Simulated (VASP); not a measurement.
# KNbO3 (Pm-3m) in VASP: further runs

The runs below take KNbO3 through relaxation of cell and atoms, with r2SCAN, SCAN.

Everything below comes from runs of VASP 6.6.1. Logs are shortened: lines on timing, memory, paths and dates and some standing lists are left out, and cuts for length are marked.

## Step 1: The crystal as given

The structure is cubic, space group Pm-3m (No. 221). The conventional cell has a = 4.029 Å, b = 4.029 Å, c = 4.029 Å, α = 90.00°, β = 90.00°, γ = 90.00°. Nb (site symmetry m-3m) has 6 O at 2.01 Å as nearest neighbours. Around K (site symmetry m-3m) lie 12 O at 2.85 Å. O (site symmetry 4/mmm) is surrounded by 2 Nb at 2.01 Å.

Measurements of this composition are mostly on another form, of space group No. 38.

## Step 2: Relaxation of cell and atoms, r2SCAN

Contents of INCAR:

```
ALGO = Normal
EDIFF = 1E-7
EDIFFG = -0.005
ENCUT = 600
IBRION = 2
ISIF = 3
ISMEAR = -1
LASPH = True
LCHARG = False
LMIXTAU = True
LREAL = False
LWAVE = False
METAGGA = R2SCAN
NELM = 100
NSW = 40
PREC = Accurate
SIGMA = 0.05
```

Contents of KPOINTS:

```
k-points
0
Gamma
  5 5 5
```

Contents of POSCAR:

```
KNbO3
1.0
    4.0291827800      0.0000000000      0.0000000000
    0.0000000000      4.0291827800      0.0000000000
    0.0000000000      0.0000000000      4.0291827800
Nb K O
1 1 3
Direct
    0.5000000000      0.5000000000      0.5000000000
    0.0000000000      0.0000000000      0.0000000000
    0.5000000000      0.5000000000      0.0000000000
    0.5000000000      0.0000000000      0.5000000000
    0.0000000000      0.5000000000      0.5000000000
```

Potentials or basis: VASP PAW PBE potentials, release 64 (Nb_sv, K_sv, O).

Started as:

```
cat potpaw_PBE.64/Nb_sv/POTCAR potpaw_PBE.64/K_sv/POTCAR potpaw_PBE.64/O/POTCAR > POTCAR
mpirun -np 1 vasp_std > vasp.out
```

OUTCAR:

```text
EDIFF = 1E-7
   EDIFFG = -0.005
   ENCUT = 600
   IBRION = 2
   ISIF = 3
   ISMEAR = -1
   LASPH = True
   LREAL = False
   METAGGA = R2SCAN
   NELM = 100
   NSW = 40
   PREC = Accurate

 ion  position               nearest neighbor table
   1  0.500  0.500  0.500-   3 2.01   4 2.01   5 2.01   3 2.01   4 2.01   5 2.01
   2  0.000  0.000  0.000-   3 2.85   4 2.85   5 2.85   4 2.85   5 2.85   3 2.85   5 2.85   5 2.85
                             3 2.85   4 2.85   4 2.85   3 2.85
   3  0.500  0.500  0.000-   1 2.01   1 2.01   2 2.85   2 2.85   2 2.85   2 2.85
   4  0.500  0.000  0.500-   1 2.01   1 2.01   2 2.85   2 2.85   2 2.85   2 2.85
   5  0.000  0.500  0.500-   1 2.01   1 2.01   2 2.85   2 2.85   2 2.85   2 2.85

  LATTYP: Found a simple cubic cell.
 ALAT       =     4.0291827800

  Lattice vectors:

 A1 = (   4.0291827800,   0.0000000000,   0.0000000000)
 A2 = (   0.0000000000,   4.0291827800,   0.0000000000)
 A3 = (   0.0000000000,   0.0000000000,   4.0291827800)

Analysis of symmetry for initial positions (statically):
=====================================================================
 Subroutine PRICEL returns:
 Original cell was already a primitive cell.

 Routine SETGRP: Setting up the symmetry group for a
 simple cubic supercell.

 Subroutine GETGRP returns: Found 48 space group operations
 (whereof 48 operations were pure point group operations)
 out of a pool of 48 trial point group operations.

The static configuration has the point symmetry O_h .

Analysis of symmetry for dynamics (positions and initial velocities):
=====================================================================
 Subroutine PRICEL returns:
 Original cell was already a primitive cell.

 Routine SETGRP: Setting up the symmetry group for a
 simple cubic supercell.

 Subroutine GETGRP returns: Found 48 space group operations
 (whereof 48 operations were pure point group operations)
 out of a pool of 48 trial point group operations.

The dynamic configuration has the point symmetry O_h .

 Subroutine INISYM returns: Found 48 space group operations
 (whereof 48 operations are pure point group operations),
 and found     1 'primitive' translations

----------------------------------------------------------------------------------------

                                     Primitive cell

  volume of cell :      65.4110

  direct lattice vectors                    reciprocal lattice vectors
     4.029182780  0.000000000  0.000000000     0.248189287  0.000000000  0.000000000
     0.000000000  4.029182780  0.000000000     0.000000000  0.248189287  0.000000000
     0.000000000  0.000000000  4.029182780     0.000000000  0.000000000  0.248189287

  length of vectors
     4.029182780  4.029182780  4.029182780     0.248189287  0.248189287  0.248189287

  position of ions in fractional coordinates (direct lattice)
     0.500000000  0.500000000  0.500000000
     0.000000000  0.000000000  0.000000000
     0.500000000  0.500000000  0.000000000
     0.500000000  0.000000000  0.500000000
     0.000000000  0.500000000  0.500000000

  ion indices of the primitive-cell ions
   primitive index   ion index
                 1           1
                 2           2
                 3           3
                 4           4
                 5           5

----------------------------------------------------------------------------------------

 KPOINTS: k-points

Automatic generation of k-mesh.
 Grid dimensions read from file:
 generate k-points for:    5    5    5

 Generating k-lattice:

  Cartesian coordinates                     Fractional coordinates (reciprocal lattice)
     0.049637857  0.000000000  0.000000000     0.200000000  0.000000000  0.000000000
     0.000000000  0.049637857  0.000000000     0.000000000  0.200000000  0.000000000
     0.000000000  0.000000000  0.049637857     0.000000000  0.000000000  0.200000000

  Length of vectors
     0.049637857  0.049637857  0.049637857

  Shift w.r.t. Gamma in fractional coordinates (k-lattice)
     0.000000000  0.000000000  0.000000000

 Subroutine IBZKPT returns following result:
 ===========================================

 Found     10 irreducible k-points:

 Following reciprocal coordinates:
            Coordinates               Weight
  0.000000  0.000000  0.000000      1.000000
  0.200000  0.000000  0.000000      6.000000
  0.400000  0.000000  0.000000      6.000000
  0.200000  0.200000  0.000000     12.000000
  0.400000  0.200000  0.000000     24.000000
  0.400000  0.400000  0.000000     12.000000
  0.200000  0.200000  0.200000      8.000000
  0.400000  0.200000  0.200000     24.000000
  0.400000  0.400000  0.200000     24.000000
  0.400000  0.400000  0.400000      8.000000
   k-points           NKPTS =     10   k-points in BZ     NKDIM =     10   number of bands    NBANDS=     24
   number of dos      NEDOS =    301   number of ions     NIONS =      5
   total plane-waves  NPLWV =  32768
   dimension x,y,z NGX =    32 NGY =   32 NGZ =   32
   dimension x,y,z NGXF=    64 NGYF=   64 NGZF=   64
   ions per type =               1   1   3
   NGX,Y,Z   is equivalent  to a cutoff of  13.20, 13.20, 13.20 a.u.
   NGXF,Y,Z  is equivalent  to a cutoff of  26.41, 26.41, 26.41 a.u.
 SYSTEM =  unknown system
   PREC   = accura    normal or accurate (medium, high low for compatibility)
   ISTART =      0    job   : 0-new  1-cont  2-samecut
   ICHARG =      2    charge: 1-file 2-atom 10-const
   ISPIN  =      1    spin polarized calculation?
   LNONCOLLINEAR =      F non collinear calculations
   LSORBIT =      F    spin-orbit coupling
   LASPH  =      T    aspherical Exc in radial PAW
   ENCUT  =  600.0 eV  44.10 Ry    6.64 a.u.   8.05  8.05  8.05*2*pi/ulx,y,z
   NELM   =    100;   NELMIN=  2; NELMDL= -5     # of ELM steps
   EDIFF  = 0.1E-06   stopping-criterion for ELM
   LREAL  =      F    real-space projection
   EDIFFG = -.5E-02   stopping-criterion for IOM
   NSW    =     40    number of steps for IOM
   IBRION =      2    ionic relax: 0-MD 1-quasi-New 2-CG
   NFREE  =      1    steps in history (QN), initial steepest desc. (CG)
   ISIF   =      3    stress and relaxation
   ISYM   =      2    0-nonsym 1-usesym 2-fastsym
   POTIM  = 0.5000    time-step for ionic-motion
   TEBEG  =    0.0;   TEEND  =   0.0 temperature during run
   PSTRESS=    0.0 pullay stress
   NELECT =      40.0000    total number of electrons
   NUPDOWN=      -1.0000    fix difference up-down
   EMIN   =  10.00;   EMAX   =-10.00  energy-range for DOS
   EFERMI =   0.00;   METHOD = LEGACY
   ISMEAR =    -1;   SIGMA  =   0.05  broadening in eV -4-tet -1-fermi 0-gaus
   EFERMI_NEDOS =   21; number of points for ismear=-14 and -15
   IALGO  =     38    algorithm
   IMIX   =      4    mixing-type and parameters
     AMIX     =   0.40;   BMIX     =  1.00
     AMIX_MAG =   1.60;   BMIX_MAG =  1.00
  volume/ion in A,a.u.               =      13.08        88.28
  Fermi-wavevector in a.u.,A,eV,Ry     =   1.389562  2.625891 26.271244  1.930882
  Thomas-Fermi vector in A             =   2.513581
   LORBIT       =      0    0 simple, 1 ext, 2 COOP (PROOUT), +10 PAW based schemes
   METAGGA = R2SCAN    functional components
   LHFCALC =     F    Hartree Fock is set to
   AEXX    =    0.0000 exact exchange contribution
   IVDW    =     0    specifies the selected vdW correction
   LEPSILON=     F    determine dielectric tensor
   LRPA    =     F    only Hartree local field effects (RPA)
 conjugate gradient relaxation of ions
 non-spin polarized calculation
  energy-cutoff  :      600.00
  volume of cell :       65.41
 maximum number of plane-waves:      2203
   NGX = 17   NGY = 17   NGZ = 17

--------------------------------------- Ionic step        1  -------------------------------------------

 number of electron      40.0000011 magnetization

 Free energy of the ion-electron system (eV)
  ---------------------------------------------------
  ext. energy  EPLUGINS =         0.00000000
  ---------------------------------------------------
  free energy    TOTEN  =       -62.72524679 eV

  energy without entropy =      -62.72524679  energy(sigma->0) =      -62.72524679

------------------------ aborting loop because EDIFF is reached ----------------------------------------

  FORCE on cell =-STRESS in cart. coord.  units (eV):
  Direction    XX          YY          ZZ          XY          YZ          ZX
  --------------------------------------------------------------------------------------
  -------------------------------------------------------------------------------------
  Total       -1.8943354     -1.8943354     -1.8943354     -0.0000000     -0.0000000      0.0000000
  in kB      -46.3998470    -46.3998470    -46.3998470     -0.0000000     -0.0000000      0.0000000
  external PRESSURE =     -46.3998470 kB  Pullay stress =       0.0000000 kB
[... 63 lines left out ...]
  energy  without entropy=      -62.7131547345  energy(sigma->0) =      -62.71315473

--------------------------------------- Ionic step        3  -------------------------------------------

 number of electron      40.0000000 magnetization

 Free energy of the ion-electron system (eV)
  ---------------------------------------------------
  ext. energy  EPLUGINS =         0.00000000
  ---------------------------------------------------
  free energy    TOTEN  =       -62.74936256 eV

  energy without entropy =      -62.74936256  energy(sigma->0) =      -62.74936256

 E-fermi :   3.9284     XC(G=0): -11.4894

 val. band max:        2.8793069971   @ k =   0.4000   0.4000   0.4000
 cond. band min:       4.9234295242   @ k =   0.0000   0.0000   0.0000
 fundamental gap:      2.0441225272
 Fermi energy:         3.9283585763

 k-point     1 :       0.0000    0.0000    0.0000
  band No.  band energies     occupation
      1     -53.7007      2.00000
      2     -29.0107      2.00000
      3     -29.0107      2.00000
      4     -29.0107      2.00000
      5     -25.4565      2.00000
      6     -15.2037      2.00000
[... 291 lines left out ...]
  FREE ENERGIE OF THE ION-ELECTRON SYSTEM (eV)
  ---------------------------------------------------
  free  energy   TOTEN  =       -62.7493625625 eV

  energy  without entropy=      -62.7493625619  energy(sigma->0) =      -62.74936256

 reached required accuracy - stopping structural energy minimisation
```

It took 2.4 min on 1 thread of Intel Xeon Platinum 8488C (Sapphire Rapids), shared host; peak memory 0.21 GiB.

What came out:

| Quantity | Value |
| --- | --- |
| Free energy | -62.7494 eV |
| Relaxed volume | 12.76 Å³/atom |
| Relaxed cell | a = 3.996 Å, b = 3.996 Å, c = 3.996 Å, α = 90.00°, β = 90.00°, γ = 90.00° |
| Space group after relaxing (to 0.05 Å) | Pm-3m (No. 221) |
| Energy gained by relaxing | 4.8 meV/atom |
| Ionic steps | 3 |
| Pressure after relaxing | 0.0 GPa |
| Band gap on the k mesh | 2.04 eV, indirect (least direct gap 2.62 eV) |

The path:
| step | energy change (eV) | largest force (eV/Å) | pressure (GPa) | volume (Å³) |
| --- | --- | --- | --- | --- |
| 1 | 0.0000 | 0.0000 | -4.64 | 65.41 |
| 2 | 0.0121 | 0.0000 | 6.30 | 61.89 |
| 3 | -0.0241 | 0.0000 | -0.03 | 63.79 |

Final structure:
```
CELL_PARAMETERS angstrom
3.99571 0.00000 0.00000
0.00000 3.99571 0.00000
0.00000 0.00000 3.99571
ATOMIC_POSITIONS crystal
Nb 0.50000 0.50000 0.50000
K 0.00000 0.00000 0.00000
O 0.50000 0.50000 0.00000
O 0.50000 0.00000 0.50000
O 0.00000 0.50000 0.50000
```

Caveat: the PAW data sets were made with another functional, which shifts forces and pressure a little; an odd mesh through Γ misses points on the zone boundary, where band edges often lie. r2SCAN opens gaps a little over a GGA but as a rule still falls short of measured ones.

## Step 3: Relaxation of cell and atoms, SCAN

Edit INCAR of step 2 so:

```diff
@@ -12,3 +12,3 @@
 LWAVE = False
-METAGGA = R2SCAN
+METAGGA = SCAN
 NELM = 100
```

KPOINTS is that of step 2.

POSCAR is that of step 2.

Potentials or basis: VASP PAW PBE potentials, release 64 (Nb_sv, K_sv, O).

Started as:

```
cat potpaw_PBE.64/Nb_sv/POTCAR potpaw_PBE.64/K_sv/POTCAR potpaw_PBE.64/O/POTCAR > POTCAR
mpirun -np 1 vasp_std > vasp.out
```

Run time: 2.6 min. Hardware: 1 thread of Intel Xeon Platinum 8488C (Sapphire Rapids), shared host; peak memory 0.21 GiB.

It converged, with:

* Free energy: -74.2895 eV
* Relaxed volume: 12.69 Å³/atom
* Relaxed cell: a = 3.989 Å, b = 3.989 Å, c = 3.989 Å, α = 90.00°, β = 90.00°, γ = 90.00°
* Space group after relaxing (to 0.05 Å): Pm-3m (No. 221)
* Energy gained by relaxing: 6.9 meV/atom
* Ionic steps: 4
* Pressure after relaxing: 0.1 GPa
* Band gap on the k mesh: 2.05 eV, indirect (least direct gap 2.62 eV)

Step by step:
| step | energy change (eV) | largest force (eV/Å) | pressure (GPa) | volume (Å³) |
| --- | --- | --- | --- | --- |
| 1 | 0.0000 | 0.0000 | -5.58 | 65.41 |
| 2 | 0.0193 | 0.0000 | 7.82 | 61.20 |
| 3 | -0.0346 | 0.0000 | -0.07 | 63.49 |
| 4 | -0.0346 | 0.0000 | 0.05 | 63.45 |

Final structure:
```
Nb K O
1.0
     3.98856    0.00000    0.00000
     0.00000    3.98856    0.00000
     0.00000    0.00000    3.98856
Nb K O
1 1 3
Direct
  0.50000 0.50000 0.50000
  0.00000 0.00000 0.00000
  0.50000 0.50000 0.00000
  0.50000 0.00000 0.50000
  0.00000 0.50000 0.50000
```

Levels at points of the mesh, in eV from the valence-band top:
| k point | band 16 | band 17 | band 18 | band 19 | band 20 | band 21 | band 22 | band 23 | band 24 |
| --- | --- | --- | --- | --- | --- | --- | --- | --- | --- |
| (0.00, 0.00, 0.00) | -1.00 | -1.00 | -0.58 | -0.58 | -0.58 | 2.05 | 2.05 | 2.05 | 5.90 |

Caveat: the PAW data sets were made with another functional, which shifts forces and pressure a little; an odd mesh through Γ misses points on the zone boundary, where band edges often lie.
